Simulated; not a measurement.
Write the native input for the program that does the following.

```yaml
Task: single point
Functional: PBE
Potentials_or_basis: built-in PAW
Cutoff: "420 eV (not typed: the program's choice for these potentials)"
k_mesh: 10 × 10 × 10
Occupations: fermi-dirac, width 0.05 eV
Spin: collinear spin, program default start
```

The system is FeO2.

```
CELL_PARAMETERS angstrom
1.49585 0.86363 4.92114
-1.49585 0.86363 4.92114
0.00000 -1.72726 4.92114
ATOMIC_POSITIONS crystal
Fe 0.50000 0.50000 0.50000
O 0.23208 0.23208 0.23208
O 0.76792 0.76792 0.76792
```

The cell comes from a database or a generator and needn't be the stable form of this composition.

The input as run:

input.yaml

```yaml
crystal:
  lattice:
    - [1.4958539147, 0.8636316603, 4.9211385085]
    - [-1.4958539147, 0.8636316603, 4.9211385085]
    - [0.0, -1.7272633207, 4.9211385085]
  atoms:
    - { symbol: Fe, position: [0.5, 0.5, 0.5] }
    - { symbol: O, position: [0.232084, 0.232084, 0.232084] }
    - { symbol: O, position: [0.767916, 0.767916, 0.767916] }
hamiltonian:
  xc: pbe
  pseudopotentials: { kind: paw }
magnetization:
  spin_polarized: true
kpoints:
  mp_grid: { grid: [10, 10, 10] }
scf:
  occupations: { method: fermi_dirac, width: 0.05 }
output:
  forces: true
  stress: true
  eigenvalues: true
  write_density: true
  write_potential: true
  elf: true
  volumetric_format: npy
```

Potentials or basis: built-in PAW.

Run with:

```bash
$ dft run input.yaml --threads 2 --pin off --max-ram 5632MiB --backend cpu --events-out ev --progress --plain --runs-dir out
```

It gave:

```json
{"Pressure": "-19.3 GPa", "Largest force": "1.290 eV/Å", "Band gap on the k mesh": "none (metal or under the smearing width)", "Net moment": "2.00 μB per cell", "Absolute moment": "2.05 μB per cell", "Site moments": "Fe +1.75; O +0.04 μB"}
```

Caveat: the pressure holds a Pulay correction of +0.7 GPa for the finite cutoff; a cell with one magnetic atom can't hold antiferromagnetic order, which such compounds often take; semilocal functionals often make such compounds metallic where correlation or magnetic order opens a gap, which also shifts bond lengths; forces of over 1 eV/Å show positions far from the minimum, so gaps and moduli don't describe the material at rest.

Wall time 7.7 s on 2 threads of Intel(R) Xeon(R) 6975P-C (Granite Rapids) (shared host), peak memory 0.49 GiB.
